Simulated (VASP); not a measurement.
Crystal: SbPd.

```
Sb Pd
1.0
     4.07530    0.00000    0.00000
    -2.03765    3.52931    0.00000
     0.00000    0.00000    5.59100
Sb Pd
2 2
Direct
  0.33333 0.66667 0.25000
  0.66667 0.33333 0.75000
  0.00000 0.00000 0.00000
  0.00000 0.00000 0.50000
```

- Program: VASP 6.6.1
- Task: relaxation of cell and atoms
- Functional: PBE
- Potentials or basis: VASP PAW PBE potentials, release 64 (Sb, Pd)
- Cutoff: 600 eV
- k mesh: 12 × 12 × 7
- Occupations: methfessel-paxton, width 0.1 eV
- Spin: no spin polarisation

At the start: pressure 5.8 GPa; volume 20.10 Å³/atom.

**Question.** How do energy, volume and symmetry change on relaxing?

**Answer.** Over 6 steps the energy falls by 17.2 meV/atom and the volume is 21.09 Å³/atom (+4.9 %); space group P6_3/mmc (No. 194, to 0.05 Å).

Step by step:
```
step  energy change (eV)  largest force (eV/Å)  pressure (GPa)  volume (Å³)
   1              0.0000                0.0000            5.81        80.42
   2              0.0110                0.0000           -5.03        89.20
   3             -0.0686                0.0000           -0.03        84.45
   4             -0.0686                0.0000            0.06        84.36
   5             -0.0687                0.0000            0.06        84.37
   6             -0.0688                0.0000            0.06        84.37
```

Final structure:
```
Sb Pd
1.0
     4.13573    0.00000    0.00000
    -2.06786    3.58165    0.00000
     0.00000    0.00000    5.69572
Sb Pd
2 2
Direct
  0.33333 0.66667 0.25000
  0.66667 0.33333 0.75000
  0.00000 0.00000 0.00000
  0.00000 0.00000 0.50000
```

Timing: the PBE cell relaxation behind this (4 atoms in its input) took 4.8 min (wall time) on one MPI rank of Intel Xeon Platinum 8488C (Sapphire Rapids). The command was `mpirun -np 1 vasp_std > vasp.out`. The host was shared with other jobs.
